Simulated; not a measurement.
# SiO2 (P3_121): reference runs

Reference runs on SiO2: the cell as given and a disturbed copy.

Everything below comes from runs of the program. Logs are shortened: lines on timing, memory, paths and dates and some standing lists are left out, and cuts for length are marked.

## 1. Starting point

It takes space group P3_121 (No. 152, trigonal). The conventional cell has a = 4.915 Å, b = 4.915 Å, c = 5.431 Å, α = 90.00°, β = 90.00°, γ = 120.00°. Si (site symmetry 2) has 4 O at 1.61 to 1.62 Å as nearest neighbours. O (site symmetry 1) is surrounded by 2 Si at 1.61 to 1.62 Å.

The cell comes from a database or a generator and needn't be the stable form of this composition.

## 2. Single point, PBE

File input.yaml:

```yaml
crystal:
  lattice:
    - [4.9149661767, 0.0, 0.0]
    - [-2.4574830884, 4.2564855678, 0.0]
    - [0.0, 0.0, 5.43130114]
  atoms:
    - { symbol: Si, position: [0.46891141, 0.0, 0.3333333333] }
    - { symbol: Si, position: [0.0, 0.46891141, 0.6666666667] }
    - { symbol: Si, position: [0.53108859, 0.53108859, 0.0] }
    - { symbol: O, position: [0.85582882, 0.58660571, 0.8817756867] }
    - { symbol: O, position: [0.73077689, 0.14417118, 0.5484423533] }
    - { symbol: O, position: [0.41339429, 0.26922311, 0.21510902] }
    - { symbol: O, position: [0.14417118, 0.73077689, 0.4515576467] }
    - { symbol: O, position: [0.58660571, 0.85582882, 0.1182243133] }
    - { symbol: O, position: [0.26922311, 0.41339429, 0.78489098] }
hamiltonian:
  xc: pbe
  pseudopotentials: { kind: paw }
kpoints:
  mp_grid: { grid: [6, 6, 5] }
scf:
  occupations: { method: fermi_dirac, width: 0.05 }
output:
  forces: true
  stress: true
  eigenvalues: true
```

Potentials or basis: built-in PAW.

Launch:

```sh
dft run input.yaml --threads 4 --pin off --max-ram 11264MiB --backend cpu --events-out ev --progress --plain --runs-dir out
```

The program printed:

```text
Warning: RAYON_NUM_THREADS=4 ignored (pool sized by the plan → 4); use --threads N
Engine: dft, aarch64-unknown-linux-gnu
Pseudopotentials: kind: paw
Pseudopotential: Si, paw, valence charge 4, recommended cutoff 420 eV (normal), Si.paw
Pseudopotential: O, paw, valence charge 6, recommended cutoff 420 eV (normal), O.paw
Functional definition: PBE
  parameter kappa = 0.804
  parameter beta = 0.06672455060314922
  exchange = pbe_x(kappa = kappa, mu = beta*pi^2/3)
  correlation = pbe_c(beta = beta)
Crystal: 9 atoms, lattice volume = 113.625 Å³
Basis set: ecut = 420 eV, 2209 PW (Γ), exchange–correlation on 72×72×80 points (8 copies of the dense FFT grid, shifted against one another)
Bands: 33, of which v1, the nominal top of the filled ones, is band 24 counted from 1 (23 counted from 0)
Symmetry: 6 space group operations
Space group: P3121 (ITA 152), of the structure as read, at distance tolerance 4.8e-5 Å
k-points: 27 of 180 (time reversal used)
Non-local potential: Si, projectors of the file, l = 0: 2, l = 1: 2, l = 2: 2
Non-local potential: O, projectors of the file, l = 0: 2, l = 1: 2, l = 2: 1
PAW form: soft (Blöchl's): semilocal exchange-correlation on the pseudo side does not see the compensation charge
PAW one-centre angular grid: Si, 110 points (default); XC on 64 Gauss nodes
PAW one-centre angular grid: O, 110 points (default); XC on 64 Gauss nodes
Initial density: superposition of atomic densities (neutral atoms: chi_scale 0, normalization atom), corrected by the library's trained network
Initial wavefunctions: pseudopotential atomic-orbital guess
Functional: x = pbe(κ = 0.804, μ = 0.2195149727645171), c = pbe(β = 0.06672455060314922)
SCF iter   1: F=—  HF=-5322.149591 eV  |F-HF|=—  |Δ(HF+E_count)|=         —  Δρ=1.31e-3  dr2=1.01e-3  ethr=1.77e-3  ⟨swp⟩=6.9  Hψ=4914  notcnv=0  defer=22
preconditioner: auto → Resta (q_TF=auto, 2.363 Å⁻¹)  ε∞=3.0  [insulator: Δε(μ)=5.943 eV  Ē_g=16.961 eV  σ=0.050 eV  W_gap=1.00  n_scr=22 (ndim 8)  ℏωp=24.1 eV  f_vac=0.113  D(μ)=0.00/eV (n_scr^D=0)  ε∞_Penn≈3.0]
SCF iter   2: F=—  HF=-5322.151719 eV  |F-HF|=—  |Δ(HF+E_count)|=   2.13e-3  Δρ=5.73e-4  dr2=1.25e-4  ethr=2.10e-6  ⟨swp⟩=2.6  Hψ=1837  notcnv=0  defer=41
SCF iter   3: F=—  HF=-5322.152196 eV  |F-HF|=—  |Δ(HF+E_count)|=   4.77e-4  Δρ=2.19e-4  dr2=2.78e-5  ethr=2.60e-7  ⟨swp⟩=2.0  Hψ=1237  notcnv=0  defer=20
automatic band count: iteration 3 solves 32 bands in place of 33: the levels show a gap, and the empty bands left out lie too high to hold charge; the band table lists the bands solved (type scf.n_extra_bands for more)
SCF iter   4: F=—  HF=-5322.152265 eV  |F-HF|=—  |Δ(HF+E_count)|=   6.95e-5  Δρ=3.92e-5  dr2=1.33e-6  ethr=5.80e-8  ⟨swp⟩=2.0  Hψ=1443  notcnv=0  defer=20
SCF iter   5: F=—  HF=-5322.152268 eV  |F-HF|=—  |Δ(HF+E_count)|=   2.63e-6  Δρ=1.10e-5  dr2=1.72e-7  ethr=2.77e-9  ⟨swp⟩=2.4  Hψ=1402  notcnv=0  defer=20
SCF iter   6: F=-5322.152268 eV  HF=-5322.152268 eV  |F-HF|=1.31e-8  |Δ(HF+E_count)|=   4.60e-7  Δρ=2.33e-6  dr2=5.00e-9  ethr=2.08e-10  ⟨swp⟩=9.4  Hψ=3957  notcnv=0
SCF 1 converged in 6 iterations: F = -5322.152268 eV  dr2 = 5.00e-9
SCF converged after 6 iterations
Free energy (F): -5322.152268 eV
Harris-Foulkes:  -5322.152268 eV  (|F-HF|=1.31e-8)
Internal energy: -5322.152268 eV  (E = F + TS)
E sigma→0 (E₀):  -5322.152268 eV
Fermi energy:    5.558935 eV
--- Per-component energies (eV) ---
  E_band       = -206.186759
  E_kinetic    = 1209.511557
  E_local      = -2953.242076  (includes V_loc(G=0)·N_el)
  E_nonlocal   = 361.063233
  E_hartree    = 1059.326311
  E_xc         = -613.376930
  E_vxc        = -712.044686  (∫ρ·V_xc dr)
  E_paw        = -2494.068467  (= ΣΔE_a)
  E_vpaw       = -230.143614  (= ΣTr[D̂ρ^β])
  E_aug_tail   = 0.015639  (compensation charges beyond the density's cutoff)
  E_ewald      = -1891.381536
  E_smearing   = -0.000000  (= −TS)
  E_closure    = 0.000000  (closes the sum)
  Σ components = -5322.152268   (vs F -5322.152268, Δ=0.00e0)
--- Forces (eV/Å), atoms counted from 1 ---
  atom   1  Si     0.02126041     0.00000000     0.00000000
  atom   2  Si    -0.01063020     0.01841205    -0.00000000
  atom   3  Si    -0.01063020    -0.01841205     0.00000000
  atom   4  O      0.10214392     0.22661349     0.13872078
  atom   5  O      0.14518108    -0.20176598     0.13872078
  atom   6  O     -0.24732500    -0.02484752     0.13872078
  atom   7  O     -0.24732500     0.02484752    -0.13872078
  atom   8  O      0.14518108     0.20176598    -0.13872078
  atom   9  O      0.10214392    -0.22661349    -0.13872078
  max |Σ_I F_I| component: 5.55e-17 eV/Å
--- Stress (GPa, compression-positive) ---
        5.578800       0.000000       0.000000
        0.000000       5.578800      -0.000000
        0.000000      -0.000000       5.373482
  P = ⅓ Tr σ = 5.5104 GPa (55.104 kbar)
--- Band table (eV; the first three rows and the last of 27) ---
  k-point 0: bands = ["-16.8836", "-15.3702", "-15.3702", "-14.7174", "-14.6906", "-14.6906", "-5.6992", "-5.6992", "-2.8926", "-2.8486", "-2.6804", "-2.6804", "-0.4159", "-0.4159", "-0.1646", "0.0660", "1.0378", "1.0378", "1.0632", "1.5009", "1.5009", "1.8102", "2.1993", "2.1993", "8.4470", "11.7847", "11.7847", "12.2502", "12.2502", "13.4532", "14.1455", "14.7002"]
  k-point 1: bands = ["-16.8060", "-15.8110", "-14.9943", "-14.7168", "-14.7023", "-14.6778", "-6.3609", "-4.8825", "-3.0475", "-2.9195", "-2.8878", "-2.3802", "-0.5013", "-0.2278", "-0.1144", "0.1990", "0.8525", "0.9621", "1.0264", "1.1384", "1.4832", "1.9095", "2.2389", "2.3814", "8.8403", "11.6100", "11.8175", "11.8632", "12.5811", "13.4229", "13.6961", "14.7480"]
  k-point 2: bands = ["-16.5816", "-16.2355", "-14.7733", "-14.7146", "-14.7103", "-14.6692", "-6.7337", "-4.0721", "-3.4299", "-3.0373", "-3.0102", "-2.1441", "-0.3483", "-0.1308", "-0.0786", "0.4169", "0.6119", "0.6854", "0.8175", "0.9958", "1.3346", "2.1524", "2.3749", "2.3899", "9.8168", "10.9630", "11.5899", "11.8798", "12.5902", "13.0656", "13.9147", "14.2912"]
  k-point 26: bands = ["-16.2942", "-15.7811", "-15.5654", "-14.8059", "-14.7658", "-14.7365", "-5.3892", "-4.9048", "-4.0050", "-2.7016", "-2.4604", "-2.4374", "-0.7404", "-0.3007", "-0.2761", "0.5385", "0.5679", "0.6056", "1.4356", "1.4363", "1.6086", "1.8331", "1.8780", "2.0710", "11.3902", "12.0694", "12.2382", "12.5404", "12.6772", "12.7461", "13.4849", "13.5974"]
```

Wall time 2.7 s (4 threads of Arm Neoverse V2, shared host); peak memory 0.38 GiB.

Results:

* Free energy: -5322.1523 eV
* Pressure: 5.5 GPa
* Largest force: 0.285 eV/Å
* Band gap on the k mesh: 5.95 eV, indirect (least direct gap 6.25 eV)

Forces in eV/Å, atoms in the order of the input:
```
Si   0.021  0.000  0.000
Si  -0.011  0.018  0.000
Si  -0.011 -0.018  0.000
O    0.102  0.227  0.139
O    0.145 -0.202  0.139
O   -0.247 -0.025  0.139
O   -0.247  0.025 -0.139
O    0.145  0.202 -0.139
O    0.102 -0.227 -0.139
```

Stress tensor (GPa, compression positive):
```
5.58 0.00 0.00
0.00 5.58 0.00
0.00 0.00 5.37
```

Caveat: odd divisions of the mesh miss points on the zone boundary, where band edges often lie, so the gap on the mesh can be too wide; the pressure holds a Pulay correction of +0.6 GPa for the finite cutoff. As with any semilocal functional, this PBE gap is likely too small.

## 3. Single point, PBE (atoms moved at random, drawn with an rms of 0.05 Å)

File input.yaml:

```yaml
crystal:
  lattice:
    - [4.9149661767, 0.0, 0.0]
    - [-2.4574830884, 4.2564855678, 0.0]
    - [0.0, 0.0, 5.43130114]
  atoms:
    - { symbol: Si, position: [0.47258, 0.005401, 0.332549] }
    - { symbol: Si, position: [-0.001627, 0.471035, 0.664302] }
    - { symbol: Si, position: [0.527787, 0.536886, 0.002755] }
    - { symbol: O, position: [0.857533, 0.606563, 0.885378] }
    - { symbol: O, position: [0.730657, 0.146489, 0.547029] }
    - { symbol: O, position: [0.402593, 0.264281, 0.215079] }
    - { symbol: O, position: [0.149731, 0.723009, 0.444939] }
    - { symbol: O, position: [0.583754, 0.852764, 0.120726] }
    - { symbol: O, position: [0.265342, 0.40471, 0.78643] }
hamiltonian:
  xc: pbe
  pseudopotentials: { kind: paw }
kpoints:
  mp_grid: { grid: [6, 6, 5] }
scf:
  occupations: { method: fermi_dirac, width: 0.05 }
output:
  forces: true
  stress: true
  eigenvalues: true
```

Potentials or basis: built-in PAW.

Launch:

```sh
dft run input.yaml --threads 4 --pin off --max-ram 11264MiB --backend cpu --events-out ev --progress --plain --runs-dir out
```

The program printed:

```text
Warning: RAYON_NUM_THREADS=4 ignored (pool sized by the plan → 4); use --threads N
[... 4 set-up lines as earlier in the session ...]
[... 58 lines left out ...]
  atom   8  O     -0.23973621     1.40984898     0.22873006
  atom   9  O     -0.82034628     0.13139093    -0.34174108
  max |Σ_I F_I| component: 3.78e-5 eV/Å
--- Stress (GPa, compression-positive) ---
        3.773387       0.530382       0.796952
        0.530386       7.016821       0.800555
        0.796954       0.800540       4.025789
  P = ⅓ Tr σ = 4.9387 GPa (49.387 kbar)
--- Band table (eV; the first three rows and the last of 92) ---
  k-point 0: bands = ["-16.8831", "-15.4917", "-15.2109", "-14.7956", "-14.7507", "-14.4622", "-5.8094", "-5.5008", "-2.9192", "-2.8128", "-2.7318", "-2.4802", "-0.4828", "-0.3070", "-0.1948", "0.0885", "1.0322", "1.0771", "1.1061", "1.4846", "1.5104", "1.8085", "2.1513", "2.2493", "8.3828", "11.6133", "11.8193", "12.1400", "12.3512", "13.5850", "13.8859", "14.6958"]
  k-point 1: bands = ["-16.8095", "-15.8033", "-14.9827", "-14.7832", "-14.7392", "-14.4617", "-6.3345", "-4.8230", "-3.0245", "-2.8933", "-2.8832", "-2.2653", "-0.5078", "-0.1931", "-0.1310", "0.2181", "0.8626", "0.9659", "1.0559", "1.1690", "1.4732", "1.8979", "2.2250", "2.4054", "8.7763", "11.5430", "11.7752", "11.8118", "12.5939", "13.4354", "13.6977", "14.5574"]
  k-point 2: bands = ["-16.6115", "-16.1889", "-14.8676", "-14.7632", "-14.6643", "-14.4605", "-6.7021", "-4.0385", "-3.3317", "-3.0566", "-3.0038", "-2.0246", "-0.3725", "-0.1218", "-0.0329", "0.4087", "0.6009", "0.6807", "0.8331", "1.0705", "1.3101", "2.1271", "2.3170", "2.4753", "9.7493", "10.9052", "11.5284", "11.8547", "12.5948", "13.1037", "13.8458", "14.2273"]
  k-point 91: bands = ["-16.4102", "-15.8856", "-15.2831", "-14.8526", "-14.7154", "-14.6329", "-5.7777", "-4.6363", "-3.7616", "-2.8459", "-2.3612", "-2.3179", "-0.7028", "-0.6612", "0.0643", "0.3109", "0.5362", "0.9961", "1.2863", "1.4291", "1.6066", "1.8434", "1.9454", "2.2665", "11.1668", "11.6494", "12.0071", "12.4356", "12.6740", "12.8654", "13.0455", "13.5192"]
```

It took 8.6 s on 4 threads of Arm Neoverse V2, shared host; peak memory 0.53 GiB.

Results:

- Free energy: -5322.0210 eV
- Pressure: 4.9 GPa
- Largest force: 1.970 eV/Å
- Band gap on the k mesh: 5.83 eV, indirect (least direct gap 6.13 eV)

Forces on the atoms (eV/Å):
```
Si  -0.552 -0.421 -0.157
Si   0.038  0.499  1.509
Si   0.435 -1.521 -0.423
O    1.429 -0.579 -1.225
O    0.182 -0.094  0.469
O   -0.047  0.393 -0.114
O   -0.425  0.182  0.053
O   -0.240  1.410  0.229
O   -0.820  0.131 -0.342
```

Stress tensor (GPa, compression positive):
```
3.77 0.53 0.80
0.53 7.02 0.80
0.80 0.80 4.03
```

Levels at points of the mesh, in eV from the valence-band top:
```csv
k point,band 22,band 23,band 24,band 25,band 26,band 27
"(0.00, 0.00, 0.00)",-0.75,-0.40,-0.30,5.83,9.06,9.27
"(0.00, -0.50, 0.00)",-0.75,-0.39,0.00,7.98,8.84,9.46
"(-0.50, 0.00, 0.00)",-0.81,-0.29,-0.10,8.08,8.72,9.47
"(-0.50, -0.50, 0.00)",-0.80,-0.24,-0.14,8.08,8.90,9.55
```

Caveat: odd divisions of the mesh miss points on the zone boundary, where band edges often lie, so the gap on the mesh can be too wide; the pressure holds a Pulay correction of +0.6 GPa for the finite cutoff.
